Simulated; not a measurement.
Runs of the program on NiO2. Symmetry: R-3m, No. 166, trigonal system. Conventional cell: a = 2.804 Å, b = 2.804 Å, c = 20.923 Å, α = 90.00°, β = 90.00°, γ = 120.00°. Around Ni (site symmetry -3m) lie 6 O at 1.88 Å. O (site symmetry 3m) is surrounded by 3 Ni at 1.88 Å. The cell comes from a database or a generator and needn't be the stable form of this composition.

```csv
task,level,potentials or basis,spin,U,cutoff (eV),smearing,hubbard projectors,double counting,other keys,gap on the mesh (eV),pressure (GPa),moment (μB),largest force (eV/Å)
Born charges and dielectric tensor,PBE+U,built-in PAW,"collinear, random start",Ni d U = 3.0 eV,420,gaussian 0.01 eV,atomic,fll (the default),basis.xc_grid = 1,1.70,-,0.00,-
electric field gradients,LDA+U,built-in PAW,"collinear, random start",Ni d U = 3 eV,420,gaussian 0.02 eV,ortho-atomic,amf,-,(c),-7.8,0.00,0.92
single point,r2SCAN+U,built-in PAW earlier set,"collinear, ferromagnetic start",Ni d U = 5 eV,1080,gaussian 0.02 eV,atomic,fll (the default),-,(b),-2.8,0.00,(a)
ladder of functionals,PBEsol+U,built-in PAW,"collinear, random start",Ni d U = 2 eV,420,methfessel-paxton 0.01 eV,all-electron-ortho-atomic,fll (the default),-,1.64,-3.7,0.00,0.43
```

Alike in all rows: cell as given; k mesh 11 × 11 × 11.

Q: Estimate the missing entries.

A: (a) 0.28; (b) 1.39; (c) 1.72.

Caveats: the magnetic or orbital state may not be the lowest; odd divisions of the mesh miss points on the zone boundary, where band edges often lie, so the gap on the mesh can be too wide; the PAW data sets come from PBE, with cores solved anew for the run's functional, which leaves a small shift of forces and pressure (some runs); the starting moments weren't kept (some runs).

A k mesh can miss the band edges.

Cost: 4 timed runs behind this (inputs of 3 atoms) took 18 s to 7.7 min of wall time each, on 2 threads of Arm Neoverse V2. Among them: r2SCAN+U single point, 3.9 min. Launch command: `dft run input.yaml --threads 2 --pin off --max-ram 5120MiB --backend cpu --events-out ev --progress --plain --runs-dir out`. The hosts were shared with other jobs. The program was a development build.
